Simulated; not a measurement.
B2W:

```
W B
1.0
     3.02000    0.00000    0.00000
    -1.51000    2.61540    0.00000
     0.00000    0.00000    3.05000
W B
1 2
Direct
  0.00000 0.00000 0.00000
  0.66667 0.33333 0.50000
  0.33333 0.66667 0.50000
```

Base run:

```yaml
Program: an electronic-structure code
Functional: BLYP
Potentials_or_basis: built-in PAW
Cutoff: 420 eV
Density_cutoff: 1680 eV
k_mesh: 10 × 10 × 9
Occupations: fermi-dirac, width 0.05 eV
Spin: no spin polarisation
```

Its results: band gap on the k mesh none (metal or under the smearing width); pressure 48.9 GPa.

Q: After a change of settings the same cell gave: band gap on the k mesh none (metal or under the smearing width); pressure 29.7 GPa. Which change was it?
A. functional from BLYP to PBEsol
B. functional from BLYP to r2SCAN; cutoff from 420 eV to 500 eV; density cutoff from 1680 eV to 2000 eV
C. functional from BLYP to LDA

A: A.

PBEsol binds more tightly than BLYP, so the same cell stands under less pressure.

Caveats: the pressure on the cell as given is tens of GPa; the PAW data sets come from PBE, with cores solved anew for the run's functional, which leaves a small shift of forces and pressure; the potentials were made for another functional, which shifts forces and pressure (some runs).

Not every run made on this cell is shown here.

Cost: 5 timed runs behind this (inputs of 3 atoms) took 2.2 to 97 s of wall time each (median 2.3 s), on 1 to 2 threads of Intel Xeon at 2.3 GHz or Intel Xeon at 2.7 GHz. For example: PBEsol band structure, 2.2 s on one thread; r2SCAN band structure, 3.8 s on one thread. The times give a sense of scale, and aren't a controlled comparison. The hosts were shared with other jobs. The program was a development build.
